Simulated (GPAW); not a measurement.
Crystal: MgF2.

```
Mg F
1.0
     3.24485    0.00000    0.00000
     0.00000    1.41536    3.49563
     0.00000   -1.41536    3.49563
Mg F
1 2
Direct
  0.50000 0.98712 0.98712
  0.50000 0.70012 0.70012
  0.00000 0.43776 0.43776
```

The cell comes from a database or a generator and needn't be the stable form of this composition.

Program: GPAW 26.7.0. Alike in all runs: task single point; no spin polarisation; cell as given; k mesh 8 × 10 × 10; cutoff (eV) 800.

**Question.** Order these runs on this cell by their band gap on the k mesh, lowest first.
A. level LDA; potentials or basis the program's PAW data sets (release 1.2.1) made for this functional, pw; smearing gaussian 0.1 eV
B. level RPBE; potentials or basis the program's PAW data sets (release 1.2.1) made for this functional, pw; smearing gaussian 0.02 eV
C. level PBEsol; potentials or basis PAW data sets generated in the run's folder for this functional, pw; smearing fermi-dirac 0.02 eV

**Answer.** A (5.30 eV), C (5.45 eV), B (5.89 eV).

A k mesh can miss the band edges.

Runs at the PBE level aren't shown here.

Wall time of the runs with 3 atoms in the input: LDA single point, 1.9 min; RPBE single point, 2 min; PBEsol single point, 2 min. They ran on one thread of Arm Neoverse V1. Each time covers all that its run computed. The hosts were shared, so the times are rough.
